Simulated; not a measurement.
**ScHg: one atom moved over a plane**

Method: DFT PBEsol, scalar-relativistic, plane waves, PAW. Settings: plane waves to 420 eV, k-mesh 14×14×14 (Γ-centred), Gaussian smearing 0.15 eV. Spin–orbit coupling is left out, which can shift energies with elements as heavy as these. No spin polarisation. Energies are free energies at this smearing, counted from the undisturbed cell; pressure is positive in compression.

Reference structure (as given, not relaxed at this level; it stands at -0.9 GPa, and it needn't be the usual structure):

```xyz
2
Lattice="3.4800 0.0000 0.0000 0.0000 3.4800 0.0000 0.0000 0.0000 3.4800" Properties=species:S:1:pos:R:3 pbc="T T T"
Sc    1.7400    1.7400    1.7400
Hg    0.0000    0.0000    0.0000
```

Atom 2 (Hg) is moved by p along (0.707, 0.707, 0.000) and q along (0.000, 0.000, 1.000) (Å), all else fixed. Points are written (p, q).

Energy above the undisturbed cell in eV/cell (a dash: not computed):

| p \ q | -0.450 | -0.225 | 0.000 | 0.225 | 0.450 |
| --- | --- | --- | --- | --- | --- |
| -0.450 | 0.83 | 0.45 | 0.32 | 0.45 | 0.83 |
| -0.225 | 0.39 | 0.15 | 0.07 | 0.15 | 0.39 |
| 0.000 | 0.27 | 0.07 | 0.00 | 0.07 | 0.27 |
| 0.225 | 0.39 | 0.15 | 0.07 | 0.15 | 0.39 |
| 0.450 | 0.83 | 0.45 | 0.32 | 0.45 | 0.83 |

Pressure in GPa:

```csv
p \ q,-0.450,-0.225,0.000,0.225,0.450
-0.450,9.8,5.4,3.9,5.4,9.8
-0.225,4.9,1.5,0.3,1.5,4.9
0.000,3.4,0.2,-0.9,0.2,3.4
0.225,4.9,1.5,0.3,1.5,4.9
0.450,9.8,5.4,3.9,5.4,9.8
```

Cost: 9 of the runs behind this (PBEsol single point; inputs of 2 atoms) took 4.5 to 63 s of wall time each (median 26 s), on one thread of Arm Neoverse V1. Launch command: `dft run input.yaml --threads 1 --pin off --max-ram 2560MiB --backend cpu --events-out ev --progress --plain --runs-dir out`. The hosts were shared with other jobs. The program was a development build.
